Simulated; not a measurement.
MgSe: the change of pressure with volume scale

Periodic Kohn-Sham DFT of a crystal at fixed atoms, scaled to volume_scale times the given cell; pressure positive in compression, energy less spherical unpolarised free atoms, largest_vzz the field gradient of largest size among the nuclei. The results are calculated, by an electronic-structure code.

The cell before it is scaled or strained (space group P6_3mc, No. 186):
```
cell vectors (Å)
   4.2215     0.0000     0.0000
  -2.1107     3.6559     0.0000
   0.0000     0.0000     6.8167
atoms (fractions of the cell vectors)
Mg  0.66667  0.33333  0.49831
Mg  0.33333  0.66667  0.99831
Se  0.66667  0.33333  0.87669
Se  0.33333  0.66667  0.37669
```

Settings of every row: method all-electron PAW; functional PBEsol; relativity scalar; k mesh 7x7x4; filling fermi-dirac; smearing width 0.01 eV; nucleus gaussian.

Atom start moment: 0 on all atoms.

Limits: the cell comes from a prototype or a list of computed structures and needn't be the stable phase.

```
row  volume scale  V (Å³/atom)  pressure (GPa)  largest V_zz (1e21 V/m^2)
  1          0.94       24.723           2.995                      0.086
  2          0.96       25.249           1.794                      0.084
  3          0.98       25.775            0.71                      0.082
  4          0.99       26.038           0.209                      0.081
  5             1       26.301          -0.268                     -0.081
  6          1.01       26.564               ?                          ?
  7          1.02       26.827          -1.151                     -0.095
  8          1.04       27.353          -1.948                     -0.109
  9          1.06       27.879          -2.668                     -0.121
```

Question: what pressure should row 6 give?

Worked fit of pressure. Take u = (V_r/V)^(2/3) − 1 with V_r = 26.169 Å³ an atom, which is twice the finite (Eulerian) strain; such expansions in the strain, on which the Birch-Murnaghan equation of state is built, carry the rest volume and the bulk modulus. The shown rows have u = 0.03862, 0.02415, 0.01016, 0.00335, -0.00335, -0.01642, -0.02907, -0.04132. Least squares give pressure = −0.0316 + 71.121 × u + 182.55 × u² + 132 × u³ GPa; a parabola predicts inner rows, each left out in turn, worse (root mean square 0.0021 against 0.00031 GPa). All shown rows lie on it to the printed digit. The pressure vanishes at u = 0.0004, or V = 26.15 Å³ an atom, and there the bulk modulus at fixed shape and fractions is B = −V dP/dV = (2/3)(1 + u) dP/du = 47.5 GPa. Letting shape and atoms relax would as a rule lower it, by much in layered, chain or molecular crystals. The withheld row has u = -0.00994, so the fit gives −0.0316 + 71.121 × (-0.00994) + 182.55 × (-0.00994)² + 132 × (-0.00994)³ = -0.721 GPa.

The calculation gave -0.72 GPa. The fit lies 0.001 GPa (0.018 % of the column's range) below it, one unit of the last digit.

The other values of row 6: largest V_zz -0.088 1e21 V/m^2.

Run times: 9 timed runs behind this (inputs of 4 atoms) took 9.8 to 30 s of wall time each (median 11 s), on one thread of Arm Neoverse V1. Launch command: `dft run input.yaml --threads 1 --pin off --max-ram 6144MiB --backend cpu --events-out ev --progress --plain --runs-dir out`. The hosts were shared with other jobs. The program was a development build.
